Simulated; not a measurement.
A crystal relaxed with r2SCAN has space group P2_1/c (No. 14) and a = 5.697 Å, b = 5.643 Å, c = 5.715 Å, β = 111.7°.

```csv
atom,site,x,y,z
Fe,4e,0.7126,0.5087,0.2038
As,4e,0.1472,0.6304,0.3712
Xx,4e,0.3477,0.1303,0.6776
```

With r2SCAN the valence top lies at D and the conduction bottom at Γ, 0.83 eV higher; the smallest vertical gap, at Γ, is 1.00 eV. With PBE the valence top lies at D and the conduction bottom at Γ, 0.71 eV higher; the smallest vertical gap, at k = (1/6, 1/4, 0), is 0.88 eV. Meshes: r2SCAN 6×4×6, PBE 6×4×6.

Question: Which element is Xx?
A. O
B. Se
C. Te
D. S

Answer: D. Xx is S: FeAsS (P2_1/c) from a database of computed structures. Around Fe lie 3 S at 2.18–2.21 Å and 3 As at 2.37–2.40 Å; around As lie 1 S at 2.37 Å and 3 Fe at 2.37–2.40 Å; around S lie 3 Fe at 2.18–2.21 Å and 1 As at 2.37 Å.

Calculated for a static, non-magnetic cell.

Spin-orbit coupling is left out.

Coordinates of k points refer to the reciprocal vectors of the primitive cell of the runs.

Time and hardware: 5 timed runs behind this (inputs of 12 atoms) took 20 s to 2.3 min of wall time each (median 60 s), on 4 threads of AMD EPYC 7R43 (Zen 3). The hosts were shared with other jobs. The program was a development build.
